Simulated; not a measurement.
Zn2SeS under changes of volume

One of the cells (21.098 Å³/atom); the others are scaled copies at fixed shape and fractional positions:

```xyz
4
Lattice="3.9093 0.0000 0.0000 0.0000 3.9093 0.0000 0.0000 0.0000 5.5221" Properties=species:S:1:pos:R:3 pbc="T T T"
Se    0.0000    0.0000    2.7611
Zn    0.0000    1.9546    1.3084
Zn    1.9546    0.0000    4.2137
S     1.9546    1.9546    0.0000
```

The cell comes from a database or a generator and needn't be the stable form of this composition.

* Program: an electronic-structure code
* Functional: PBEsol
* Potentials or basis: built-in PAW
* Cutoff: 420 eV (not typed: the program's choice for these potentials)
* k mesh: 7 × 7 × 5
* Occupations: fermi-dirac, width 0.05 eV
* Spin: no spin polarisation

| volume (Å³/atom) | energy over the lowest point (meV/atom) | pressure (GPa) | gap on the mesh (eV) | largest force (eV/Å) |
| --- | --- | --- | --- | --- |
| 19.832 | 9.48 | 3.5 | 1.73 | 0.041 |
| 20.254 | 2.56 | 1.8 | 1.65 | 0.028 |
| 20.676 | 0.00 | 0.2 | 1.57 | 0.016 |
| 21.098 | 1.34 | -1.2 | 1.49 | 0.006 |
| 21.520 | ? | ? | ? | ? |
| 21.942 | 14.13 | -3.6 | 1.34 | 0.013 |
| 22.364 | 24.88 | -4.6 | 1.26 | 0.021 |

Question: What does the run at 21.520 Å³/atom give?

Answer: Energy over the lowest point 6.18 meV/atom; pressure -2.5 GPa; gap on the mesh 1.41 eV; largest force 0.004 eV/Å.

Worked out: A Birch-Murnaghan fit of order 3 (a polynomial in V^(-2/3)) to the other rows has its minimum at 20.73 Å³/atom with B0 = V·E''(V) = 72 GPa and B' = 4.5 at fixed shape and positions, which overstates the stiffness. It gives 6.17 meV/atom at 21.520 Å³/atom, against the run's 6.18, and -dE/dV = -2.4 GPa, against -2.5. A straight line through the other rows of the gap, of slope -3.9 eV per unit of ln V (its deformation potential), gives 1.41 eV, against the run's 1.41.

Energies are extrapolated to zero smearing.

Caveats: odd divisions of the mesh miss points on the zone boundary, where band edges often lie, so the gap on the mesh can be too wide; the PAW data sets come from PBE, with cores solved anew for the run's functional, which leaves a small shift of forces and pressure.

Spin-orbit coupling on Se is left out.

Timing: 7 timed runs behind this (PBEsol single point; inputs of 4 atoms) needed 4 to 6.3 s of wall time each (median 4.4 s), on one thread of Intel Xeon at 2.3 GHz. Launch command: `dft run input.yaml --threads 1 --pin off --max-ram 3584MiB --backend cpu --events-out ev --progress --plain --runs-dir out`. The hosts were shared, and the program was a development build.
